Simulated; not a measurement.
## CuO under changes of volume

One of the cells (10.163 Å³/atom); the others are scaled copies at fixed shape and fractional positions:

```xyz
4
Lattice="2.3446 -1.7134 0.0000 2.3446 1.7134 0.0000 -0.8605 0.0000 5.0594" Properties=species:S:1:pos:R:3 pbc="T T T"
Cu    1.1723    0.8457    0.0000
Cu    0.7420   -0.8457    2.5297
O     2.0724   -0.2841    1.2836
O     1.6421    0.2841    3.8133
```

| Quantity | Value |
| --- | --- |
| Program | unnamed code |
| Functional | RPBE |
| Potentials or basis | built-in PAW |
| Cutoff | 420 eV (not typed: the program's choice for these potentials) |
| k mesh | 10 × 10 × 5 |
| Occupations | fermi-dirac, width 0.05 eV |
| Spin | no spin polarisation |

```tsv
volume (Å³/atom)	energy over the lowest point (meV/atom)	pressure (GPa)	largest force (eV/Å)
9.553	90.39	25.0	0.989
9.756	61.94	19.9	0.917
9.959	39.65	15.4	0.849
10.163	22.83	11.3	0.786
10.366	?	?	?
10.569	3.50	4.3	0.695
10.772	0.00	1.3	0.685
```

Task: What does the run at 10.366 Å³/atom give?

Result: Energy over the lowest point 10.95 meV/atom; pressure 7.6 GPa; largest force 0.727 eV/Å.

Worked out: A Birch-Murnaghan fit of order 3 (a polynomial in V^(-2/3)) to the other rows has its minimum at 10.87 Å³/atom, just outside them, with B0 = V·E''(V) = 140 GPa and B' = 4.9 at fixed shape and positions, which overstates the stiffness. It gives 10.97 meV/atom at 10.366 Å³/atom, against the run's 10.95, and -dE/dV = 7.5 GPa, against 7.6.

Energies are extrapolated to zero smearing.

Caveats: the run has no spin polarisation; the PAW data sets come from PBE, with cores solved anew for the run's functional, which leaves a small shift of forces and pressure.

Cost: 7 timed runs behind this (RPBE single point; inputs of 4 atoms) needed 8.1 to 12 s of wall time each (median 8.6 s), on 2 threads of Arm Neoverse V1. Launch command: `dft run input.yaml --threads 2 --pin off --max-ram 5632MiB --backend cpu --events-out ev --progress --plain --runs-dir out`. The hosts were shared, so the times are rough. The program was a development build.
